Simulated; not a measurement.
**MgAu: atoms shaken at random, then relaxed in the fixed cell**

Method: DFT, PBEsol, PAW with the program's default frozen-core files, scalar-relativistic.

Command: `dft run input.yaml --threads 1 --pin off --max-ram 2048MiB --backend cpu --events-out ev --progress --plain --runs-dir out` The run took about 33 s on 1 thread of a shared machine.

```yaml
crystal:
  lattice:
    - [3.259, 0.0, 0.0]
    - [0.0, 3.259, 0.0]
    - [0.0, 0.0, 3.259]
  atoms:
    - { symbol: Mg, position: [0.52358785, 0.46986413, 0.4776813] }
    - { symbol: Au, position: [-0.00785484, -0.0060459, -0.04661013] }
kpoints:
  mp_grid: { grid: [7, 7, 7] }
scf:
  occupations: { method: fermi_dirac, width: 0.05 }
hamiltonian:
  xc: pbesol
  pseudopotentials: { kind: paw }
output:
  forces: true
  stress: true
  efg: { contact_densities: true }
relax:
  f_tol: 0.01
  max_steps: 80
```

Spin–orbit coupling is left out, though it moves levels of the heavy atoms by tenths of an eV or more.

The geometry is COD entry 9008804, unchecked; take it as a test cell. The listed cell was then made from it by scaling, straining or moving an atom.

The cutoff is 420 eV; energies and pressures of the walk include the program's estimate of the Pulay term. The PAW files were made with PBE; their cores are remade for this functional.

Each frame lists Cartesian positions (Å) and forces (eV/Å). Free energies count from the first step, -14920.3309 eV.

The walk took 4 evaluations in all; steps that aren't listed are left out.

Step 1: E = 0.0 meV

```
Mg    1.7064    1.5313    1.5568    -0.358   0.278  -0.280
Au   -0.0256   -0.0197   -0.1519     0.358  -0.278   0.280
```

Step 2:

```
Mg    1.6643    1.5627    1.5251
Au    0.0165   -0.0511   -0.1202
```

(1) Give the energy and forces of step 2.

(2) How does the relaxation end?

## Answers

(1) E = -37.9 meV
```
Mg    1.6643    1.5627    1.5251    -0.061   0.053  -0.053
Au    0.0165   -0.0511   -0.1202     0.061  -0.053   0.053
```

(2) It converges, with a = 3.259 Å, b = 3.259 Å, c = 3.259 Å, α = 90.00°, β = 90.00°, γ = 90.00° (conventional cell, space group Pm-3m). The last solve (at the final positions) gives E = -39.3 meV:
```
Mg    1.6553    1.5704    1.5173    -0.001   0.001  -0.001
Au    0.0255   -0.0589   -0.1124     0.001  -0.001   0.001
```
